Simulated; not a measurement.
# FeSe₂ (Pnnm): the band gap by level of theory

All numbers come from a plane-wave code. No magnetic order and no zero-point or thermal motion.

FeSe₂ (Pnnm) from a database of computed structures, relaxed with r2SCAN. Around Fe lie 6 Se at 2.36–2.38 Å; around Se lie 3 Fe at 2.36–2.38 Å and 1 Se at 2.53 Å.

Space group Pnnm (No. 58). a = 4.783 Å, b = 5.759 Å, c = 3.583 Å, α = 90.00°, β = 90.00°, γ = 90.00°
```
atom  site  symmetry       x       y       z
  Fe    2a     ..2/m  0.0000  0.0000  0.0000
  Se    4g       ..m  0.2134  0.3697  0.0000
```

Relaxed lattice by functional, symmetry kept:

| functional | k mesh | a (Å) | b (Å) | c (Å) | volume (Å³/atom) |
| --- | --- | --- | --- | --- | --- |
| PBE | 6×4×6 | 4.803 | 5.777 | 3.600 | 16.65 |
| r2SCAN | 6×4×6 | 4.783 | 5.759 | 3.583 | 16.45 |
| PBEsol | 6×4×6 | 4.722 | 5.689 | 3.546 | 15.88 |
| LDA | 6×4×6 | 4.685 | 5.645 | 3.517 | 15.50 |

On this one geometry the levels give:

| level | k mesh | gap (eV) | kind | edges | least direct gap (eV) |
| --- | --- | --- | --- | --- | --- |
| LDA | 6×4×8 | 0.21 | indirect | Γ–X (0.74) → T | 0.71 |
| PBE | 6×4×8 | 0.35 | indirect | Γ–X (0.70) → T | 0.86 |
| PBE+SOC | 6×4×8 | 0.32 | indirect | Γ–X (0.74) → T | 0.83 |
| r2SCAN | 6×4×8 | 0.79 | indirect | Γ–X (0.74) → T | 1.37 |
| HSE06 | 4×4×4 | 1.69 | indirect | Γ–X (0.74) → Y | 2.21 |
| DDH-PBE0 | 4×4×4 | 0.67 | indirect | Γ–X (0.74) → T | 1.29 |
| PBE0 | 4×4×4 | 2.38 | indirect | Γ–X (0.74) → Y | 2.87 |
| r2SCAN0 | 4×4×4 | 2.58 | indirect | Γ–X (0.74) → Y–Γ (0.50) | 3.09 |

PBE, PBE+SOC: smearing of 0.02 eV; the others have fixed occupations.
Wave cutoffs: 420 eV, 500 eV (r2SCAN, r2SCAN0).
Points off the special ones are mesh points or PBE's searched band edges, reused at the other levels.

HSE06 gives an indirect gap of 1.69 eV, from Γ–X (0.74 of the way from Γ) to Y; the least direct gap is 2.21 eV at Γ–X (0.74 of the way from Γ). Spin-orbit coupling changes the PBE gap by -0.03 eV, to 0.32 eV.

r2SCAN covers 33 % of the step from PBE to HSE06. Spin-orbit coupling moves the least or the direct gap by up to 0.03 eV, so it can be left out where a tenth of an eV counts. Among these functionals the gap stays indirect.

r2SCAN (ground state on 4×4×6): ε∞: 20.37, 18.24 and 15.65 along x, y and z. Born charges, averaged over directions: Fe -4.05, Se +2.03 e. PBE (ground state on 4×4×6): ε∞: 27.14, 24.48 and 21.82 along x, y and z. Born charges, averaged over directions: Fe -5.08, Se +2.54 e.

On the PBEsol cell (a = 4.722 Å, b = 5.689 Å, c = 3.546 Å), with PBEsol: The zone-centre optical frequencies run from 150 to 325 cm⁻¹, none imaginary (the rest of the zone wasn't tested). With the long-range field the highest mode reaches 369 cm⁻¹. By the program's warning the force constants, and with them frequencies and ε⁰, aren't converged on this mesh. ε∞: 27.57, 25.06 and 22.32 along x, y and z. With the ions relaxed, ε⁰ is 40.5, 36.8 and 27.1 along x, y and z. Born charges, averaged over directions: Fe -5.62, Se +2.81 e.

Only the levels marked +SOC include spin-orbit coupling.

The meshes of the hybrids are coarse, so their gaps aren't converged to the digits shown.

Run times: 15 timed runs behind this took 7 s to 4.2 min of wall time each (median 64 s), on 2 threads of AMD EPYC 7R13 (Zen 3), plus one NVIDIA H100 GPU for 5 of the runs. For example: LDA single point, 7 s on 2 threads; r2SCAN single point, 17 s on 2 threads; LDA relaxation, 28 s on 2 threads; r2SCAN relaxation, 54 s on 2 threads; PBE0 single point, 2.7 min on one NVIDIA H100 GPU, with 2 threads; r2SCAN0 single point, 3.8 min on one NVIDIA H100 GPU, with 2 threads. Launch command of the longest: `dft run input.yaml --threads 2 --pin off --max-ram 18432MiB --backend cpu --events-out ev --progress --plain --runs-dir out`. The times give a sense of scale, and aren't a controlled comparison. The hosts were shared, and the program was a development build.
